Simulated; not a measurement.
Varying the input for Al$_{2}$Os

The reference input for the program (plane-wave DFT with PAW):

```yaml
crystal:
  lattice:
    - [-1.5776634096, 1.5776634096, 4.1512701384]
    - [1.5776634096, -1.5776634096, 4.1512701384]
    - [1.5776634096, 1.5776634096, -4.1512701384]
  atoms:
    - { symbol: Al, position: [0.33866814, 0.33866814, 0.0] }
    - { symbol: Al, position: [0.66133186, 0.66133186, 0.0] }
    - { symbol: Os, position: [0.0, 0.0, 0.0] }
basis:
  ecutwfc: 420
kpoints:
  mp_grid: { grid: [6, 6, 6] }
hamiltonian:
  xc: pbe
scf:
  occupations: { method: gaussian, width: 0.1 }
output:
  forces: true
  stress: true
  eigenvalues: true
```

Command:

```bash
dft run input.yaml --threads 1 --pin off --max-ram 1331MiB --backend cpu --events-out ev --progress --plain --runs-dir out
```

The run converges in 6 SCF iterations on 30 irreducible k-points: pressure 4.52 GPa, largest force 0.121 eV/Å, gap on the sampled k-points 0.49 eV.

These settings were drawn at random to show what each does; none of the numbers is a converged property of the crystal. Each trial's input is given as a difference from the reference's; energies are extrapolated to zero smearing where there is one, and pressure is positive in compression. Charged cells sit in a uniform background, and their pressures hang on that convention.

Trial 1:

```diff
+total_charge: -0.5
 basis:
-  ecutwfc: 420
+  ecutwfc: 320
+  ecutrho_ratio: 12
 hamiltonian:
-  xc: pbe
+  xc: optb88
 scf:
-  occupations: { method: gaussian, width: 0.1 }
+  occupations: { method: fermi_dirac, width: "600 K" }
+  max_iter: 57
```

The program refuses the input:

```text
Error: YAML parse error: error: line 17 column 7: hamiltonian.xc: unknown variant `optb88`, expected one of `lda`, `lda-pw`, `pw92`, `pbe`, `pbesol`, `rpbe`, `revpbe`, `blyp`, `pbe0`, `revpbe0`, `b3lyp`, `b3lyp5`, `hse06`, `wpbeh`, `hiss`, `lc_wpbe`, `cam_b3lyp`, `hf`, `r2scan` …
```

Next try, with these keys changed back:

```diff
 hamiltonian:
-  xc: optb88
+  xc: pbe
```

The run converges in 7 SCF iterations on 30 irreducible k-points: pressure -3.42 GPa (with the neutralising background of the charged cell), largest force 0.227 eV/Å, no gap. It warns that the cutoff lies under the recommended one, 420 eV for these potentials.

Trial 2:

```diff
 crystal:
+  symmetry: { tolerance: 0.001 }
 hamiltonian:
-  xc: pbe
+  xc: revpbe
 scf:
-  occupations: { method: gaussian, width: 0.1 }
+  occupations: { method: fermi_dirac, width: 0.0014 }
```

The run converges in 6 SCF iterations on 30 irreducible k-points: pressure 6.87 GPa, largest force 0.148 eV/Å, gap on the sampled k-points 0.50 eV. Forces of revPBE on these PAW sets can be off by 10 %.

Trial 3 (origin moved):

```diff
 crystal:
   atoms:
-    - { symbol: Al, position: [0.33866814, 0.33866814, 0.0] }
-    - { symbol: Al, position: [0.66133186, 0.66133186, 0.0] }
-    - { symbol: Os, position: [0.0, 0.0, 0.0] }
+    - { symbol: Al, position: [1.27966814, 0.57766814, 0.793] }
+    - { symbol: Al, position: [1.60233186, 0.90033186, 0.793] }
+    - { symbol: Os, position: [0.941, 0.239, 0.793] }
```

The run converges in 6 SCF iterations on 30 irreducible k-points: the reference's energy to 0.01 meV per atom, pressure 4.52 GPa, largest force 0.121 eV/Å, gap on the sampled k-points 0.49 eV.

Trial 4:

```diff
 crystal:
   atoms:
-    - { symbol: Os, position: [0.0, 0.0, 0.0] }
+    - { symbol: Os, position: [0.0, 0.0, 0.0], spin: -4.0 }
 basis:
-  ecutwfc: 420
+  ecutwfc: "32 Ry"
 kpoints:
-  mp_grid: { grid: [6, 6, 6] }
+  mp_grid: { grid: [1, 2, 5], shift: [0.25, 0.25, 0.25] }
 scf:
-  occupations: { method: gaussian, width: 0.1 }
+  occupations: { method: tetrahedron }
+  lower_state_search: "off"
 output:
+  populations: true
+magnetization:
+  spin_polarized: true
```

The run converges in 12 SCF iterations on 10 irreducible k-points: energy 24.8 meV per atom above the reference, pressure 5.07 GPa, largest force 0.156 eV/Å, gap on the sampled k-points 1.00 eV, cell moment 0.00 μB. It warns that the printed bands weren't solved further after the SCF; that the starting moments were lost; that the state wasn't tested for a lower one; that the mesh lowers the symmetry; that forces and stress under tetrahedra may miss the energy's slope.

Trial 5 (volume scaled):

```diff
 crystal:
   lattice:
-    - [-1.5776634096, 1.5776634096, 4.1512701384]
-    - [1.5776634096, -1.5776634096, 4.1512701384]
-    - [1.5776634096, 1.5776634096, -4.1512701384]
+    - [-1.5043678805, 1.5043678805, 3.9584092663]
+    - [1.5043678805, -1.5043678805, 3.9584092663]
+    - [1.5043678805, 1.5043678805, -3.9584092663]
 kpoints:
-  mp_grid: { grid: [6, 6, 6] }
+  mp_grid: { kspacing: 0.34 }
 scf:
-  occupations: { method: gaussian, width: 0.1 }
+  occupations: { method: tetrahedron_uncorrected }
+  mixing: { preconditioner: none, q_tf: 0.43 }
+  initial_density: { chi_scale: 0, normalization: atom }
+  max_iter: 73
```

The program refuses the input:

```text
Error: inconsistent input (scf.mixing.q_tf, scf.mixing.preconditioner): is only consumed by preconditioner: auto | kerker | kerker_dos | resta | local_kerker
```

Next try, with these keys changed back:

```diff
 scf:
-  mixing: { preconditioner: none, q_tf: 0.43 }
-  initial_density: { chi_scale: 0, normalization: atom }
```

The run converges in 7 SCF iterations on 75 irreducible k-points: energy 257 meV per atom above the reference, pressure 45.46 GPa, largest force 0.730 eV/Å, gap on the sampled k-points 0.35 eV. It warns that the printed bands weren't solved further after the SCF.

Trial 6 (origin moved):

```diff
 crystal:
   atoms:
-    - { symbol: Al, position: [0.33866814, 0.33866814, 0.0] }
-    - { symbol: Al, position: [0.66133186, 0.66133186, 0.0] }
-    - { symbol: Os, position: [0.0, 0.0, 0.0] }
+    - { symbol: Al, position: [0.49266814, 0.35466814, 0.399] }
+    - { symbol: Al, position: [0.81533186, 0.67733186, 0.399] }
+    - { symbol: Os, position: [0.154, 0.016, 0.399] }
+total_charge: -0.1
 basis:
-  ecutwfc: 420
+  ecutwfc: "43 Ry"
+  ecutrho_ratio: 2
 kpoints:
-  mp_grid: { grid: [6, 6, 6] }
+  mp_grid: { grid: [2, 2, 2] }
 hamiltonian:
-  xc: pbe
+  xc: pbesol
 scf:
-  occupations: { method: gaussian, width: 0.1 }
+  occupations: { method: fermi_dirac, width: "300 K" }
+  max_iter: 40
```

The run converges in 6 SCF iterations on 4 irreducible k-points: pressure 3.99 GPa (with the neutralising background of the charged cell), largest force 0.039 eV/Å, no gap. It warns that the density cutoff lies under the recommended one.

Trial 7:

```diff
 crystal:
+  symmetry: { time_reversal: false }
 basis:
-  ecutwfc: 420
+  ecutwfc: "11 Ha"
+  ecutrho_ratio: 8
```

The program refuses the input:

```text
Error: inconsistent input (crystal.symmetry.time_reversal, crystal.symmetry.detect): time_reversal: false is refused where crystal.symmetry.detect is not typed false — with detection left on, false cannot take time reversal from the run: detection, or the section that takes its place, decides whether it is kept …
```

Next try, with these keys changed back:

```diff
 crystal:
-  symmetry: { time_reversal: false }
```

The run converges in 6 SCF iterations on 30 irreducible k-points: energy 71.0 meV per atom above the reference, pressure 5.30 GPa, largest force 0.130 eV/Å, gap on the sampled k-points 0.49 eV. It warns that the cutoff lies under the recommended one, 420 eV for these potentials.

Trial 8:

```diff
 crystal:
+  symmetry: { detect: true }
 kpoints:
-  mp_grid: { grid: [6, 6, 6] }
+  mp_grid: { kspacing: 1.2 }
```

The run converges in 6 SCF iterations on 6 irreducible k-points: energy 9.27 meV per atom below the reference, pressure 5.29 GPa, largest force 0.059 eV/Å, gap on the sampled k-points 1.08 eV.